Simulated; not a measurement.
Runs of the program on PdPt. Symmetry: R-3m, No. 166, trigonal system. The conventional cell has a = 2.767 Å, b = 2.767 Å, c = 13.681 Å, α = 90.00°, β = 90.00°, γ = 120.00°. Around Pt (site symmetry -3m) lie 6 Pt at 2.77 Å and 6 Pd at 2.78 Å. Pd (site symmetry -3m) has 6 Pd at 2.77 Å and 6 Pt at 2.78 Å as nearest neighbours. The cell comes from a database or a generator and needn't be the stable form of this composition.

```tsv
task	level	cutoff (eV)	basis error allowed	pressure (GPa)	V0 of scaled cells (Å³/atom)	B0 (GPa)
equation of state	PBEsol	-	0.0005 eV/atom	-	14.74	248
equation of state	PBEsol	-	0.001 eV/atom	-	14.74	248
band structure	LDA	272	0.001 eV/atom	-11.3	-	-
single point	PBEsol	272	0.001 eV/atom	(a)	-	-
equation of state	r2SCAN	-	0.001 eV/atom	-	15.06	229
```

Alike in all rows: potentials or basis all-electron LAPW, scalar-relativistic; no spin polarisation; cell as given; k mesh 11 × 11 × 11; smearing fermi-dirac 0.05 eV.

**Question.** Fill in the values left out.

**Answer.** (a) -5.8.

Caveats: the cell was scaled at fixed shape and fractional positions, which overstates the stiffness of a crystal with free parameters, most of all of layers and chains (some runs).

Not every run made on this cell is shown here.

Wall-clock times with 2 atoms in the input: PBEsol single point, 81 s; LDA band structure, 1.7 min; PBEsol equation of state (2 runs), 10 to 12 min each; r2SCAN equation of state, 13 min. They ran on one thread of AMD EPYC 7R43 (Zen 3) or Intel Xeon at 2.7 GHz. This isn't a like-for-like benchmark. The hosts were shared with other jobs. The program was a development build.
